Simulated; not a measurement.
A plane-wave DFT run (scalar-relativistic PAW potentials unless the input names others): input and command.

```yaml
crystal:
  lattice:
    - [1.5917036659, 0.9189705399, 2.2295388951]
    - [-1.5917036659, 0.9189705399, 2.2295388951]
    - [0.0, -1.8379410799, 2.2295388951]
  atoms:
    - { symbol: Co, position: [0.0, 0.0, 0.0], spin: 2.7 }
    - { symbol: O, position: [0.5, 0.5, 0.5], spin: 0.34 }
basis:
  ecutwfc: 420
kpoints:
  mp_grid: { grid: [24, 24, 24] }
hamiltonian:
  xc: pbe
scf:
  occupations: { method: gaussian, width: 0.15 }
  mixing_beta: 400
  max_iter: 75
output:
  forces: true
  eigenvalues: true
  stress: true
magnetization:
  spin_polarized: true
```

```bash
dft run input.yaml --threads 2 --pin off --max-ram 5120MiB --backend cpu --events-out ev --progress --plain --runs-dir out
```

**Question.** Will this input run?

**Answer.** The program refuses it, because of a keyword of another program (scf.mixing_beta: not typed → 400). Without that key it is accepted.

Abridged log:
```
Error: YAML parse error: error: line 17 column 3: unknown field `mixing_beta`, expected one of max_iter, algorithm, n_extra_bands, self_checks, convergence, lower_state_search, omitted_lower_state_checks, lower_solution_reach, mixing, occupations, eigensolver, initial_density, exx
  --> <input>:17:3
   |
15 | scf:
16 |   occupations: { method: gaussian, width: 0.15 }
17 |   mixing_beta: 400
   |   ^ unknown field `mixing_beta`, expected one of max_iter, algorithm, n_extra_bands, self_checks, convergence, lower_state_search, omitted_lower_state_checks, lower_solution_reach, mixing, occupations, eigensolver, initial_density, exx
18 |   max_iter: 75
19 | output:
   |
```